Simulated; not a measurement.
A plane-wave DFT run (scalar-relativistic PAW potentials unless the input names others): input and command.

```yaml
crystal:
  lattice:
    - [3.187, 0.0, 0.0]
    - [0.0, 3.187, 0.0]
    - [0.0, 0.0, 3.187]
  atoms:
    - { symbol: Ta, position: [0.5166404169, 0.5166404169, 0.5], spin: 2.0 }
    - { symbol: Ru, position: [0.0, 0.0, 0.0] }
basis:
  ecutwfc: 500
kpoints:
  mp_grid: { grid: [16, 16, 16] }
hamiltonian:
  xc: r2scan
scf:
  occupations: { method: gaussian, width: 0.15 }
  max_iter: 50
output:
  forces: true
  eigenvalues: true
  stress: true
```

```bash
dft run input.yaml --threads 1 --pin off --max-ram 2560MiB --backend cpu --events-out ev --progress --plain --runs-dir out
```

**Question.** Will this input run?

**Answer.** The program refuses it, because of a moment without spin polarisation (crystal.atoms[0].spin: not typed → 2.0). Without that key it is accepted.

Abridged log:
```
Error: inconsistent input (magnetization.spin_polarized): false but per-atom `spin:`, `per_species`, `initial_magnetization`, `magnetic_field`, or `spin_locking` is set
```